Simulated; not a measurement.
Starting structure, 1 H2Se a cell, donor, over a bridge Ga-Ga site (GaAs, F-43m (No. 216), (1 1 0) face):

```xyz
19
Lattice="8.0267 0.0000 0.0000 0.0000 5.6757 0.0000 0.0000 0.0000 25.1007" Properties=species:S:1:pos:R:3 pbc="T T T"
Ga    2.0067    2.8379    8.0000
Ga    6.0200    2.8379    8.0000
As    4.0134    1.4189    8.0000
As    0.0000    1.4189    8.0000
Ga    4.0134    0.0000   10.0067
Ga    0.0000    0.0000   10.0067
As    6.0200    4.2568   10.0067
As    2.0067    4.2568   10.0067
Ga    6.0200    2.8654   12.1386
Ga    2.0067    2.8654   12.1386
As    0.0000    1.4499   12.0289
As    4.0134    1.4499   12.0289
Ga    0.0000   -0.3498   13.6491
Ga    4.0134   -0.3498   13.6491
As    2.0067    4.0988   14.2935
As    6.0200    4.0988   14.2935
Se    6.0200   -0.3498   17.5735
H     5.4823   -1.3003   18.6542
H     6.5578    0.6007   18.6542
```

All numbers below come from an electronic-structure code, DFT PBE+D3(BJ), scalar-relativistic, plane waves, PAW. Settings: cutoff 420 eV, Γ-centred mesh 2×3×1 on the computed 19-atom cell, Gaussian smearing of 0.05 eV; no spin polarisation. The cell repeats along c with a dipole correction in the vacuum.

Atoms 1, 2, 3, 4, 5, 6, 7, 8 (counted from 1) are held. The cell is fixed. Force threshold 0.04 eV/Å.

```
step E − E_final (eV) largest force (eV/Å)
   1             0.767                 1.320
   2             0.701                 0.236
   3             0.689                 0.147
   4             0.673                 0.048
   5             0.655                 0.057
   6             0.635                 0.074
   7             0.613                 0.073
   8             0.590                 0.075
   9             0.566                 0.066
  10             0.540                 0.057
  11             0.511                 0.127
  12             0.482                 0.105
  13             0.457                 0.075
  14             0.433                 0.099
  15             0.417                 0.099
  16             0.396                 0.107
  17             0.381                 0.193
  18             0.361                 0.154
  19             0.340                 0.219
  20             0.317                 0.197
  21             0.295                 0.212
  22             0.272                 0.196
  23             0.249                 0.270
  24             0.223                 0.153
  25             0.201                 0.210
  26             0.173                 0.090
  27             0.146                 0.214
  28             0.115                 0.182
  29             0.085                 0.113
  30             0.057                 0.187
```

Problem. What is the final structure?

Solution.
```yaml
crystal:
  lattice:
    - [8.02671, 0.00000, 0.00000]
    - [0.00000, 5.67574, 0.00000]
    - [0.00000, 0.00000, 25.10073]
  atoms:
    - { symbol: Ga, position: [0.25000, 0.50000, 0.31872] }
    - { symbol: Ga, position: [0.75000, 0.50000, 0.31872] }
    - { symbol: As, position: [0.50000, 0.25000, 0.31872] }
    - { symbol: As, position: [0.00000, 0.25000, 0.31872] }
    - { symbol: Ga, position: [0.50000, 0.00000, 0.39866] }
    - { symbol: Ga, position: [0.00000, 0.00000, 0.39866] }
    - { symbol: As, position: [0.75000, 0.75000, 0.39866] }
    - { symbol: As, position: [0.25000, 0.75000, 0.39866] }
    - { symbol: Ga, position: [0.75070, 0.50750, 0.48368] }
    - { symbol: Ga, position: [0.24720, 0.50321, 0.48270] }
    - { symbol: As, position: [0.99816, 0.25405, 0.47830] }
    - { symbol: As, position: [0.49971, 0.25570, 0.47968] }
    - { symbol: Ga, position: [0.99721, 0.97542, 0.55199] }
    - { symbol: Ga, position: [0.50490, 0.93996, 0.54468] }
    - { symbol: As, position: [0.24760, 0.73220, 0.56667] }
    - { symbol: As, position: [0.75310, 0.72367, 0.56962] }
    - { symbol: Se, position: [0.00209, 0.26686, 0.63584] }
    - { symbol: H, position: [0.14603, 0.14062, 0.65992] }
    - { symbol: H, position: [0.12356, 0.45059, 0.60985] }
```

The end is the local minimum or symmetric point that this start leads to. The slab is only 6.0 Å thick, so the energy isn't converged with thickness.

Cost: 1 run of about 16 core-minutes, on AMD EPYC 9R45 (Zen 5) (shared hosts).